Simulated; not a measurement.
**From formation energies to a reaction energy: Zn2SnO4**

The calculation used an electronic-structure code, DFT PBE, scalar-relativistic, plane waves, PAW. All cells share a 420 eV cutoff and Γ-centred k meshes spaced about 0.3 Å⁻¹ or finer (0.25 for metals, 2π included). No spin polarisation.

Formation energies are uncorrected and refer to the elements' standard structures at the same level (O₂ as a molecule). The references include grey tin.

All energies are static (0 K, no zero-point motion).

A trial structure of Zn2SnO4 (reached from: a cell proposed by chemical analogy; relaxed: space group Imma (No. 74), a = 6.086 Å, b = 6.314 Å, c = 8.800 Å) has a formation energy of -1.486 eV/atom. At its composition the lowest mixture among the elements and 14 reference phases computed alike (others may be missing) consists of these:

```
          phase             source  ΔE_f (eV/atom)
SnO2 (P4_2/mnm)  Materials Project          -1.612
   ZnO (P6_3mc)                COD          -1.424
```

Problem. Write the balanced decomposition and find its energy per atom, per formula unit and per mole of formula units.

Solution. Balancing Zn, Sn and O gives Zn2SnO4 → SnO2 + 2 ZnO. The left side holds 7 atoms, and the products take 3/7 (SnO2) and 4/7 (ZnO) of them. The mixture therefore lies at 3/7 × (-1.612) + 4/7 × (-1.424) = -1.505 eV/atom. The reaction energy is -1.505 − (-1.486) = -0.019 eV/atom. Times 7 atoms that is -0.133 eV per Zn2SnO4, and times 96.485 it is -13 kJ per mole of Zn2SnO4. Decomposition is downhill, so the trial structure is unstable against this mixture. A margin this small is within the errors of the functional.

The formation energy of -1.486 eV/atom reflects strong metal-oxygen bonding, but the stability of the ternary oxide rests on the far smaller -0.019 eV/atom separating it from SnO2 and ZnO. The balance is so close because no redox occurs: Zn(II), Sn(IV) and oxide ions appear on both sides, and the elemental reference energies, including any error for O₂, cancel exactly.

Zn2SnO4 is known as an inverse spinel, with Sn and half of the Zn sharing the octahedral sites. The relaxed Imma cell has the metric of an ordered version of that structure. If so, Sn keeps the octahedral coordination it has in rutile, while half of the Zn gives up the tetrahedral coordination it favours in wurtzite, a probable source of the small energy penalty.

The downhill decomposition therefore doesn't contradict the compound's existence. Another cation ordering may lie lower, and configurational entropy from Zn/Sn disorder would favour the spinel at synthesis temperatures, where slow cation diffusion on cooling can then preserve it.
